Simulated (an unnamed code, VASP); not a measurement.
# Two plane-wave programs on SnTe

POSCAR

```
SnTe
1.0
    0.0000000000      3.1508500000      3.1508500000
    3.1508500000      0.0000000000      3.1508500000
    3.1508500000      3.1508500000      0.0000000000
Te Sn
1 1
Direct
    0.5000000000      0.5000000000      0.5000000000
    0.0000000000      0.0000000000      0.0000000000
```

The input INCAR.step1:

```
PREC     = Accurate       # precision mode
ENCUT    = 600            # plane-wave cutoff, eV
EDIFF    = 1E-5           # SCF threshold, eV
ISMEAR   = -1             # smearing method
SIGMA    = 0.05           # smearing width, eV
LREAL    = False          # projectors in reciprocal space
LASPH    = True           # aspherical terms in the spheres
NELM     = 80             # most SCF steps
ALGO     = Normal         # electronic algorithm
LWAVE    = True           # write WAVECAR
LCHARG   = False          # write CHGCAR
GGA      = PE             # functional
```

INCAR.step2

```
PREC     = Accurate       # precision mode
ENCUT    = 600            # plane-wave cutoff, eV
EDIFF    = 1E-6           # SCF threshold, eV
ISMEAR   = -1             # smearing method
SIGMA    = 0.05           # smearing width, eV
LREAL    = False          # projectors in reciprocal space
LASPH    = True           # aspherical terms in the spheres
NELM     = 80             # most SCF steps
ALGO     = Normal         # electronic algorithm
ISIF     = 3              # what is computed and relaxed
LWAVE    = False          # write WAVECAR
LCHARG   = False          # write CHGCAR
GGA      = PS             # functional
LHFCALC  = True           # exact exchange
HFSCREEN = 0.2            # screening, 1/A
PRECFOCK = Fast         
IBRION   = 2              # ionic algorithm
NSW      = 40             # ionic steps
EDIFFG   = -0.02          # ionic threshold
ISTART   = 1
```

KPOINTS

```
regular mesh
0
Gamma
  4 4 4
```

input.yaml

```yaml
crystal:
  lattice:
    - [0.0, 3.15085, 3.15085]
    - [3.15085, 0.0, 3.15085]
    - [3.15085, 3.15085, 0.0]
  atoms:
    - { symbol: Te, position: [0.5, 0.5, 0.5] }
    - { symbol: Sn, position: [0.0, 0.0, 0.0] }
hamiltonian:
  xc:
    exchange: hjs_pbesol
    correlation: pbesol
    exx: { coeff: 0.25, omega: 0.207 }
  pseudopotentials: { kind: paw }
kpoints:
  mp_grid: { grid: [4, 4, 4] }
scf:
  occupations: { method: fermi_dirac, width: 0.05 }
output:
  forces: true
  stress: true
relax:
  f_tol: 0.01
  max_steps: 40
  cell: { stress_tol: 0.05 }
```

Alike in both runs: task relaxation of cell and atoms; functional HSEsol; k mesh 4 × 4 × 4; occupations fermi-dirac, width 0.05 eV; no spin polarisation.

|  | VASP | unnamed code |
| --- | --- | --- |
| version | VASP 6.6.1 | unnamed code |
| potentials or method | VASP PAW PBE potentials, release 64 (Te, Sn_d) | unnamed-code PAW |
| plane-wave cutoff (eV) | 600 | 420 |
| valence electrons in the cell | 20 | 30 |

|  | VASP | unnamed code | unnamed code less VASP |
| --- | --- | --- | --- |
| gap on the k mesh at the Fermi level, each at its own relaxed structure (eV) | 0.18 | 0.03 | -0.145 |
| relaxed volume (Å³/atom) | 30.38 | 30.74 | +0.360 |
| relaxed cell length with the largest relative difference (Å) | 4.413 | 4.430 | +0.0173 |
| energy change over the relaxation (meV/atom) | -3 | -1 | +2.0 |

The two sets of potentials don't hold the same shells in valence.

Caveats: the k mesh is coarse (spacing up to 0.43 Å⁻¹), so the values aren't converged, least of all with exact exchange; the PAW data sets were made with another functional, which shifts forces and pressure a little (VASP); spin-orbit coupling is left out, which moves the levels of the heavy elements (VASP); the plane-wave basis is chosen anew once the cell has moved, so the energies of steps on either side of that aren't comparable (unnamed code); the PAW data sets come from PBE, with cores solved anew for the run's functional, which leaves a small shift of forces and pressure (unnamed code). A k mesh can miss the band edges.

Run times:

- unnamed code: 34 s of wall time on 2 threads of an Arm Neoverse V1, started by `dft run input.yaml --threads 2 --pin off --max-ram 5632MiB --backend cpu --events-out ev --progress --plain --runs-dir out`.

Each time is that of a single run on a shared host, so it is rough. The unnamed code's time covers its whole relaxation, of 3 steps. The unnamed code was a development build. These times show the scale of the cost.
